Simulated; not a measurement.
## A series in volume scale on ScAg

All results are calculated. Periodic Kohn-Sham DFT of a crystal at fixed atoms, scaled to volume_scale times the given cell; pressure positive in compression, energy less spherical unpolarised free atoms, largest_vzz the field gradient of largest size among the nuclei.

The cell before it is scaled or strained (space group Pm-3m, No. 221):
```
cell vectors (Å)
   3.4120     0.0000     0.0000
   0.0000     3.4120     0.0000
   0.0000     0.0000     3.4120
atoms (fractions of the cell vectors)
Sc  0.50000  0.50000  0.50000
Ag  0.00000  0.00000  0.00000
```

Settings of every row: method frozen-core PAW; functional PBE; relativity scalar; k mesh 10x10x10; filling fermi-dirac; smearing width 0.05 eV; wave cutoff 420 eV; paw set soft_2.

Atom start moment: 0 on all atoms.

| row | volume scale | V (Å³/atom) | pressure (GPa) |
| --- | --- | --- | --- |
| 1 | 0.9405 | 18.679 | 8.335 |
| 2 | 0.97 | 19.265 | ? |
| 3 | 1 | 19.861 | 2.016 |
| 4 | 1.03 | 20.457 | -0.474 |
| 5 | 1.06 | 21.052 | -2.588 |

Question: what pressure should row 2 give?

Worked fit of pressure. Take u = (V_r/V)^(2/3) − 1 with V_r = 20.159 Å³ an atom, which is twice the finite (Eulerian) strain; such expansions in the strain, on which the Birch-Murnaghan equation of state is built, carry the rest volume and the bulk modulus. The shown rows have u = 0.05215, 0.00998, -0.00974, -0.02848. Least squares give pressure = 0.7189 + 126.634 × u + 371.96 × u² GPa; a straight line predicts inner rows, each left out in turn, worse (root mean square 0.37 against 0.011 GPa). The rows lie off it by 0.001, -0.004, 0.005, -0.002 (root mean square 0.0034 GPa). The pressure vanishes at u = -0.0058, or V = 20.33 Å³ an atom, and there the bulk modulus at fixed shape and fractions is B = −V dP/dV = (2/3)(1 + u) dP/du = 81.1 GPa. The withheld row has u = 0.0307, so the fit gives 0.7189 + 126.634 × (0.0307) + 371.96 × (0.0307)² = 4.957 GPa.

The calculation gave 4.948 GPa. The fit lies 0.009 GPa (0.082 % of the column's range) above it; its largest miss of a shown row is 0.005 GPa.

Timing: 5 timed runs behind this (inputs of 2 atoms) needed 6.1 to 18 s of wall time each (median 6.2 s), on one thread (processor not recorded). The program was a development build.
